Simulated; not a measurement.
## ZrO2: what each run costs

Cell: 12 atoms, space group P2_1/c, a = 5.220 Å, b = 5.270 Å, c = 5.380 Å, α = 90.00°, β = 99.46°, γ = 90.00°.

All runs are DFT with the program on 1 thread of AMD EPYC 9R45 (Zen 5) (x86_64; 16 cores open to the job, memory cap 3.0 GiB, no GPU), a shared host.

Q: Rank the runs by wall time, shortest first.
A. relaxation of the ions, PBE, gradients read without the response of the cores, 420 eV, 4×4×4 k-points, smearing 0.02 eV
B. single point at relaxed positions, r2SCAN, gradients read without the response of the cores, 500 eV, 4×4×4 k-points, smearing 0.02 eV
C. single point at relaxed positions, PBE with spin–orbit coupling, gradients read without the response of the cores, 420 eV, 4×4×4 k-points, smearing 0.02 eV
D. single point, PBE, gradients read without the response of the cores, 420 eV, 4×4×4 k-points, smearing 0.02 eV

A: D (6 s, 0.57 GiB), B (12 s, 0.83 GiB), A (22 s, 0.59 GiB), C (45 s, 1.2 GiB).
